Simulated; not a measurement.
Field gradients of KTaF₆ from run to run

Cell of run 1: a computed structure from the Materials Project (it need not be an observed phase).

```cif
data_KTaF6
_symmetry_space_group_name_H-M 'P-4c2'
_symmetry_Int_Tables_number 116
_cell_length_a 5.2887
_cell_length_b 5.2887
_cell_length_c 9.9723
_cell_angle_alpha 90.000
_cell_angle_beta 90.000
_cell_angle_gamma 90.000
loop_
_atom_site_label
_atom_site_type_symbol
_atom_site_symmetry_multiplicity
_atom_site_Wyckoff_symbol
_atom_site_fract_x
_atom_site_fract_y
_atom_site_fract_z
K K 2 c 0.0000 0.0000 0.0000
Ta Ta 2 b 0.5000 0.5000 0.2500
F5 F 4 e 0.2418 0.2418 0.2500
F9 F 8 j 0.3072 0.6724 0.1141
```

One atom of each set is listed.

All runs are DFT with the program (plane waves and PAW, scalar-relativistic unless spin–orbit coupling is named, Γ-centred meshes, Fermi–Dirac smearing where given) in this cell.

Run 1: PBE, gradients read without the response of the cores, atoms as given; 420 eV, 4×4×2 k-points, smearing 0.02 eV.
Run 2: r2SCAN, gradients read without the response of the cores, atoms as given; 500 eV, 4×4×2 k-points, smearing 0.02 eV.
Run 3: PBE with spin–orbit coupling, gradients read without the response of the cores, atoms as given; 420 eV, 4×4×2 k-points, smearing 0.02 eV.

Q: What does each run give, and what moves the gradients most?

A: 

```tsv
run	Ta V_zz (η)	F5 V_zz (η)	F9 V_zz (η)
1	-1.68 (0.29)	4.38 (0.47)	4.94 (0.07)
2	-1.63 (0.10)	4.61 (0.45)	5.11 (0.07)
3	-1.69 (0.31)	4.44 (0.46)	5.00 (0.07)
```

V_zz in 10²¹ V/m²; 3 of the 4 sets of like atoms are followed. Against run 1, the gradient tensors on these sites move by at most 0.23 in run 2 (F5), 0.06 in run 3 (F5). Taken one at a time, the functional (r2SCAN with its higher cutoff) moves the tensors on these sites by up to 0.23 (largest principal value of the change, on F5), spin–orbit coupling by 0.06 (F5).

In run 2 the atoms aren't at the calculated equilibrium (largest force 0.63 eV/Å).

Timing: 3 timed runs behind this (inputs of 16 atoms) needed 16 s to 3.5 min of wall time each, on one thread of Intel Xeon Platinum 8488C (Sapphire Rapids). Launch command: `dft run input.yaml --threads 1 --pin off --max-ram 3072MiB --backend cpu --events-out ev --progress --plain --runs-dir out`. The hosts were shared with other jobs. The program was a development build.
